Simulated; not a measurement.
# CoAs2: one candidate structure, part 3 of 3

Where does CoAs2 go from the start given, structure listed in a database for this formula (Pnnm, No. 58)?

DFT PBE, scalar-relativistic, plane waves, PAW.

## Step 4: Changing settings: ecutrho_ratio 6, mp_grid.grid [10, 8, 15]

The input, input.yaml:

```yaml
crystal:
  lattice:
    - [5.1134378319, 0.0, 0.0]
    - [0.0, 5.8996936283, 0.0]
    - [0.0, 0.0, 3.1176705284]
  atoms:
    - { symbol: Co, position: [0.5, 0.5, 0.5] }
    - { symbol: Co, position: [0.0, 0.0, 0.0] }
    - { symbol: As, position: [0.6881405713, 0.1360823941, 0.5] }
    - { symbol: As, position: [0.3118594287, 0.8639176059, 0.5] }
    - { symbol: As, position: [0.1881405713, 0.3639176059, 0.0] }
    - { symbol: As, position: [0.8118594287, 0.6360823941, 0.0] }
basis:
  ecutwfc: 420
  ecutrho_ratio: 6
kpoints:
  mp_grid: { grid: [10, 8, 15] }
hamiltonian:
  xc: pbe
scf:
  occupations: { method: gaussian, width: 0.1 }
output:
  forces: true
  eigenvalues: true
  stress: true
```

The run is started by

```console
$ dft run input.yaml --threads 1 --pin off --max-ram 2560MiB --backend cpu --events-out ev --progress --plain --runs-dir out
```

The log of the run (excerpt; [...] marks lines left out):

```text
Warning: RAYON_NUM_THREADS=1 ignored (pool sized by the plan → 1); use --threads N
[...]
Pseudopotentials: kind: paw
Pseudopotential: Co, paw, valence charge 17, recommended cutoff 420 eV (normal), Co.paw
Pseudopotential: As, paw, valence charge 15, recommended cutoff 420 eV (normal), As.paw
Functional definition: PBE
[...]
Crystal: 6 atoms, lattice volume = 94.053 Å³
[...]
  atom   3  As    -0.00373847    -0.00311519     0.00000000
  atom   4  As     0.00373847     0.00311519     0.00000000
  atom   5  As    -0.00373847     0.00311519     0.00000000
  atom   6  As     0.00373847    -0.00311519     0.00000000
[...]
--- Stress (GPa, compression-positive) ---
       -0.019396       0.000000      -0.000000
        0.000000      -0.021018      -0.000000
       -0.000000      -0.000000      -0.076669
  P = ⅓ Tr σ = -0.0390 GPa (-0.390 kbar)
--- Band table (eV; the first three rows and the last of 240) ---
[...]
```

It took 50 s on 1 thread of Intel Xeon Platinum 8488C (Sapphire Rapids), shared host; peak memory 1.1 GiB.

```csv
run,ending,energy change,pressure (GPa),gap (eV),force (eV/Å),cycles,time
step 3,converged,0,0.0,0.00,0.00,-,3.4 min
variant,converged,-0.1 meV/atom,0.0,0.00,0.00,7,50 s
```

Changing the numerical grids and k-point mesh leaves the energy as it was (-0.1 meV/atom).

## Step 5: Results

This closing draws on all 3 parts. Changes of volume or cell count from the first structure of part 1.

Formation energies count from the elements, computed with the same settings in runs not shown here.

| quantity | value |
| --- | --- |
| cell | a = 5.113 Å, b = 5.900 Å, c = 3.118 Å, α = 90.00°, β = 90.00°, γ = 90.00° |
| space group | Pnnm (No. 58) |
| volume | 15.68 Å³/atom |
| gap on the mesh | none (metal) |
| formation energy from the elements | -0.301 eV/atom |

What this shows: The space group stayed Pnnm, and from the first guess the volume went from 15.32 to 15.68 Å³/atom. With -0.30 eV/atom it lies under the elements, which doesn't yet make it stable against other compounds of them. A spin-polarised run here lost its starting moments, which speaks against magnetism, though one start doesn't rule it out.
